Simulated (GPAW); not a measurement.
Crystal: Ag.

```xyz
2
Lattice="2.9300 0.0000 0.0000 -1.4650 2.5375 0.0000 0.0000 0.0000 4.7900" Properties=species:S:1:pos:R:3 pbc="T T T"
Ag    1.4650    0.8458    3.5925
Ag    0.0000    1.6916    1.1975
```

This isn't the form of Ag at room conditions, which is fcc.

```yaml
Program: GPAW 26.7.0
Task: relaxation of cell and atoms
Functional: PBEsol
Potentials_or_basis: PAW data sets generated in the run's folder for this functional
Cutoff: 600 eV
Basis: pw
k_mesh: 8 × 8 × 4
Occupations: fermi-dirac, width 0.05 eV
Spin: no spin polarisation
```

At the start: pressure -5.9 GPa; volume 17.81 Å³/atom.

Q: How do energy, volume and symmetry change on relaxing?

A: Over 6 steps the energy falls by 21.2 meV/atom and the volume is 16.77 Å³/atom (-5.8 %); space group P6_3/mmc (No. 194, to 0.05 Å).

Step by step:
| step | energy change (eV) | largest force (eV/Å) | pressure (GPa) | volume (Å³) |
| --- | --- | --- | --- | --- |
| 1 | 0.0000 | 0.0000 | -5.93 | 35.61 |
| 2 | -0.0168 | 0.0000 | -4.73 | 35.11 |
| 3 | -0.0412 | 0.0000 | 0.73 | 33.32 |
| 4 | -0.0418 | 0.0000 | 0.00 | 33.53 |
| 5 | -0.0419 | 0.0000 | -0.01 | 33.53 |
| 6 | -0.0424 | 0.0000 | -0.01 | 33.53 |

Final structure:
```yaml
crystal:
  lattice:
    - [2.88726, 0.00000, 0.00000]
    - [-1.44363, 2.50044, 0.00000]
    - [0.00000, 0.00000, 4.64445]
  atoms:
    - { symbol: Ag, position: [0.66667, 0.33333, 0.75000] }
    - { symbol: Ag, position: [0.33333, 0.66667, 0.25000] }
```

Caveat: the real-space grid changes only in steps as the cell moves.

The PBEsol cell relaxation behind this (2 atoms in its input) needed 85 s of wall time on one thread of Intel Xeon Platinum 8559C (Emerald Rapids). The host was shared with other jobs.
